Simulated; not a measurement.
## MgTe: do energies and stresses tell the same story?

All numbers below come from DFT r2SCAN, scalar-relativistic, plane waves, PAW.

Settings: cutoff 500 eV, Γ-centred mesh 8×8×8 on the computed 2-atom cell, Gaussian smearing of 0.02 eV; no spin polarisation.

Relaxed cell: Fm-3m, a = 5.951 Å, b = 5.951 Å, c = 5.951 Å, α = 90.00°, β = 90.00°, γ = 90.00°, 2 atoms in the primitive cell. This rock-salt form isn't the usual stable structure of the compound.

Energies at zero smearing and pressures from the stress tensor, at volumes with shape and atoms relaxed:
```csv
V (Å³/atom),E − E(first) (meV/atom),P (GPa)
24.761,0.00,3.47
25.551,-12.31,1.58
26.341,-15.99,-0.04
27.132,-12.27,-1.43
27.922,-2.23,-2.62
```

Problem. Check P = −dE/dV between neighbouring volumes, and get the bulk modulus from the pressures alone.

Solution. With 1 eV/Å³ = 160.2 GPa:
```tsv
middle V (Å³/atom)	−ΔE/ΔV (GPa)	mean P (GPa)
25.156	2.496	2.521
25.946	0.746	0.767
26.736	-0.754	-0.735
27.527	-2.036	-2.022
```

The two differ by 0.02 GPa at most. The mean of two end pressures misses the average over a step by about ΔV² P″/12, up to 0.02 GPa here; with that taken off 0.00 GPa remains. Around V = 26.341 Å³/atom, the two neighbours give B = −V ΔP/ΔV = 26.341 × 3.00 / 1.580 = 50.1 GPa, against B0 = 50.0 GPa from the Birch–Murnaghan fit of the energies.

Cost: 6 runs of about 0.91 core-minutes in all, on Arm Neoverse V1 (shared hosts).